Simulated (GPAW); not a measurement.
The system is TaN.

```xyz
2
Lattice="0.0000 2.1790 2.1790 2.1790 0.0000 2.1790 2.1790 2.1790 0.0000" Properties=species:S:1:pos:R:3 pbc="T T T"
Ta    2.1790    2.1790    2.1790
N     0.0000    0.0000    0.0000
```

Base run:

| Quantity | Value |
| --- | --- |
| Program | GPAW 26.7.0 |
| Functional | PBEsol |
| Potentials or basis | PAW data sets generated in the run's folder for this functional |
| Cutoff | 800 eV |
| Basis | pw |
| k mesh | 10 × 10 × 10 |
| Occupations | fermi-dirac, width 0.05 eV |
| Spin | no spin polarisation |
| Hubbard terms | Ta d U = 6 eV |

Its results: pressure 22.2 GPa.

The run is repeated on the same cell with these changes: hubbard terms from Ta d U = 6 eV to Ta d U = 4 eV. What comes out?

Pressure 15.4 GPa.

Caveats: U without spin polarisation on a metal has little footing.

Cost: of two timed runs behind this (PBEsol+U band structure; inputs of 2 atoms), the shorter needed 45 s of wall time and the longer 48 s, on one thread of Arm Neoverse V1. The hosts were shared with other jobs.
